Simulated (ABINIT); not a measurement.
LaSb:

```
La Sb
1.0
     0.00000    3.24500    3.24500
     3.24500    0.00000    3.24500
     3.24500    3.24500    0.00000
La Sb
1 1
Direct
  0.00000 0.00000 0.00000
  0.50000 0.50000 0.50000
```

| Property | Result |
| --- | --- |
| Program | ABINIT 10.8.3 (patched build) |
| Task | single point |
| Functional | PBE |
| Potentials or basis | JTH PAW PBE v2.0 |
| Cutoff | 544 eV |
| k mesh | 7 × 7 × 7 |
| Occupations | fermi-dirac, width 0.05 eV |
| Spin | no spin polarisation |

On this cell: pressure 1.5 GPa; largest force zero by symmetry; band gap on the k mesh none (metal or under the smearing width).

The same run follows on a disturbed copy (atoms moved at random, drawn with an rms of 0.05 Å):

```
La Sb
1.0
     0.00000    3.24500    3.24500
     3.24500    0.00000    3.24500
     3.24500    3.24500    0.00000
La Sb
1 1
Cartesian
  0.0264 0.0316 -0.0477
  3.2459 3.2326 3.2191
```

What changes?

The energy (extrapolated to zero smearing) moves by +2.9 meV/atom; pressure 1.5 GPa; largest force 0.205 eV/Å; band gap on the k mesh none (metal or under the smearing width).

Forces in eV/Å, atoms in the order of the input:
```
La  -0.094 -0.163  0.081
Sb   0.094  0.163 -0.081
```

Stress tensor (GPa, compression positive):
```
 1.52 -0.02  0.02
-0.02  1.60  0.03
 0.02  0.03  1.51
```

Time and hardware: of two timed runs behind this (PBE single point; inputs of 2 atoms), the shorter took 35 s of wall time and the longer 4.3 min, on one thread of Intel Xeon Platinum 8488C (Sapphire Rapids). Launch command: `abinit run.abi > log 2>&1`. The hosts were shared with other jobs.
